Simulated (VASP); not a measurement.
Input of a VASP 6.6.1 run:

File INCAR:

```
PREC = Accurate ; ENCUT = 520
EDIFF = 1E-7 ; ISMEAR = 0
SIGMA = 0.05 ; LREAL = False
LASPH = True ; NELM = 80
ALGO = Normal ; ISIF = 2
LWAVE = False ; LCHARG = False
GGA = PE
```

File KPOINTS:

```
regular mesh
0
Gamma
  6 6 6
```

POSCAR

```
InAgSe2
1.0
   -3.0450000000      3.0450000000      5.8350000000
    3.0450000000     -3.0450000000      5.8350000000
    3.0450000000      3.0450000000     -5.8350000000
In Ag Se
2 2 4
Direct
    0.2500000000      0.7500000000      0.5000000000
    0.5000000000      0.5000000000      0.0000000000
    0.7500000000      0.2500000000      0.5000000000
    0.0000000000      0.0000000000      0.0000000000
    0.1250000000      0.6250000000      0.0000000000
    0.8750000000      0.8750000000      0.5000000000
    0.6250000000      0.1250000000      0.0000000000
    0.3750000000      0.3750000000      0.5000000000
```

Potentials or basis: VASP PAW PBE potentials, release 54 (In_d, Ag, Se).

Launch:

```console
$ cat potpaw_PBE.54/In_d/POTCAR potpaw_PBE.54/Ag/POTCAR potpaw_PBE.54/Se/POTCAR > POTCAR
$ mpirun -np 1 vasp_std > vasp.out
```

Task: Predict the largest force.

Result: 0.052 eV/Å.

Task: Predict the pressure.

Result: 3.6 GPa.

Stress tensor (GPa, compression positive):
```
3.51 0.00 0.00
0.00 3.51 0.00
0.00 0.00 3.70
```

Caveat: the cell's inner coordinates are idealised or old, which leaves forces on the atoms.

Timing: the PBE single point behind this (8 atoms in its input) took 4.3 min on one MPI rank of AMD EPYC 9R45 (Zen 5). The host was shared, so the time is rough.
